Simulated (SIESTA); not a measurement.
Runs of SIESTA 5.4.2 on NbC (Niobocarbide). It takes space group Fm-3m (No. 225, cubic). Conventional cell: a = 4.469 Å, b = 4.469 Å, c = 4.469 Å, α = 90.00°, β = 90.00°, γ = 90.00°. Around Nb (site symmetry m-3m) lie 6 C at 2.23 Å. Around C (site symmetry m-3m) lie 6 Nb at 2.23 Å. 

| task | level | potentials or basis | gap on the mesh (eV) | pressure (GPa) |
| --- | --- | --- | --- | --- |
| single point | PBE | PseudoDojo 0.4 standard (PBE files), DZP (energy shift 0.003 Ry; two zetas on semicore shells) | none | (a) |
| single point | PBE | PseudoDojo 0.4 standard (PBE files), DZ (energy shift 0.003 Ry; two zetas on semicore shells) | none | 10.6 |
| single point | PBE | PseudoDojo 0.4 standard (PBE files), SZ (energy shift 0.003 Ry) | none | 9.2 |
| band structure | LDA | PseudoDojo 0.4 standard (LDA files), DZP (energy shift 0.003 Ry; two zetas on semicore shells) | none | -4.2 |
| single point | PBE | PseudoDojo 0.4 standard (PBE files), DZDP (energy shift 0.003 Ry; two zetas on semicore shells) | none | (b) |

Alike in all rows: no spin polarisation; cell as given; k mesh 10 × 10 × 10; smearing fermi-dirac 0.05 eV; grid cutoff 800 Ry; energy shift 0.003 Ry.

Task: Estimate the missing entries.

Result: (a) 7.6; (b) 7.5.

Caveats: the basis of atomic orbitals isn't converged, which shifts pressures, moduli and gaps; the basis has no polarisation orbitals (some runs).

A k mesh can miss the band edges, and the runs leave out spin-orbit coupling on Nb.

A gap of «none» marks a metal or a gap under the smearing width.

Wall time of the runs with 2 atoms in the input: PBE single point (4 runs), 23 s to 2.3 min each on one thread of Intel Xeon 6975P-C (Granite Rapids); LDA band structure, 1.7 min on one thread of Arm Neoverse V1. Launch command of the longest: `siesta NbC.fdf > NbC.out 2>&1`. The times give a sense of scale, and aren't a controlled comparison. The hosts were shared, so the times are rough.
